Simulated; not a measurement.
# MnPt₃: course of a relaxation

All numbers below come from an electronic-structure code, DFT PBE, scalar-relativistic, plane waves, PAW. (420 eV cutoff, 14×14×14 k-mesh, Gaussian smearing of 0.10 eV, collinear spin)

What was changed: biaxial strain in the a-b plane, c and atoms relaxed: -2.0 %.

Spin-orbit coupling is left out, which matters for the bands and energies of heavy elements.

Command:

```bash
dft run input.yaml --threads 1 --pin off --max-ram 2560MiB --backend cpu --events-out ev --progress --plain --runs-dir out
```

Input:

```yaml
crystal:
  lattice:
    - [3.8480911022, 0.0, 0.0]
    - [0.0, 3.8480911022, 0.0]
    - [0.0, 0.0, 3.9737430565]
  atoms:
    - { symbol: Mn, position: [0.0, 0.0, 0.0], spin: 4.17 }
    - { symbol: Pt, position: [0.0, 0.5, 0.5], spin: 0.16 }
    - { symbol: Pt, position: [0.5, 0.0, 0.5], spin: 0.16 }
    - { symbol: Pt, position: [0.5, 0.5, 0.0], spin: 0.16 }
basis:
  ecutwfc: 420
kpoints:
  mp_grid: { grid: [14, 14, 14] }
hamiltonian:
  xc: pbe
scf:
  occupations: { method: gaussian, width: 0.1 }
output:
  forces: true
  stress: true
  eigenvalues: true
  populations: true
magnetization:
  spin_polarized: true
relax:
  adjacent_minimum: "off"
  f_tol: 0.008
  max_steps: 40
  cell: { stress_tol: 0.015, fix: [a, b, gamma] }
```

F is the free energy. Steps run on the plane waves of an earlier cell, but the last one, and at times one on the way, on a freshly chosen basis, so a repeated geometry can differ a little in energy. The held parts of the cell keep their stress, so P needn't end at zero.

Steps:

```tsv
step	F − F(1) (eV)	largest force component (eV/Å)	V (Å³/atom)	P (GPa)
1	0.0000	0.000	14.711	6.93
2	-0.0028	0.000	14.986	2.69
3	-0.0066	0.000	14.873	4.35
4	-0.0066	0.000	14.869	4.41
5	-0.0069	0.000	14.869	4.41
```

Relaxed structure:

```xyz
4
Lattice="3.8481 0.0000 0.0000 0.0000 3.8481 0.0000 0.0000 0.0000 4.0166" Properties=species:S:1:pos:R:3 pbc="T T T"
Mn    0.0000    0.0000    0.0000
Pt    0.0000    1.9240    2.0083
Pt    1.9240    0.0000    2.0083
Pt    1.9240    1.9240    0.0000
```

It takes space group P4/mmm (No. 123, tetragonal). Conventional cell: a = 3.848 Å, b = 3.848 Å, c = 4.017 Å, α = 90.00°, β = 90.00°, γ = 90.00°. Mn (site symmetry 4/mmm) is surrounded by 12 Pt at 2.72 to 2.78 Å. Around Pt (site symmetry mmm) lie 8 Pt at 2.72 to 2.78 Å and 4 Mn at 2.78 Å. Around Pt (site symmetry 4/mmm) lie 4 Mn at 2.72 Å and 8 Pt at 2.78 Å.

The run converged. The run took 7.8 min on 1 thread of Intel(R) Xeon(R) Processor @ 2.70GHz, on a shared host, peak memory 1.2 GiB.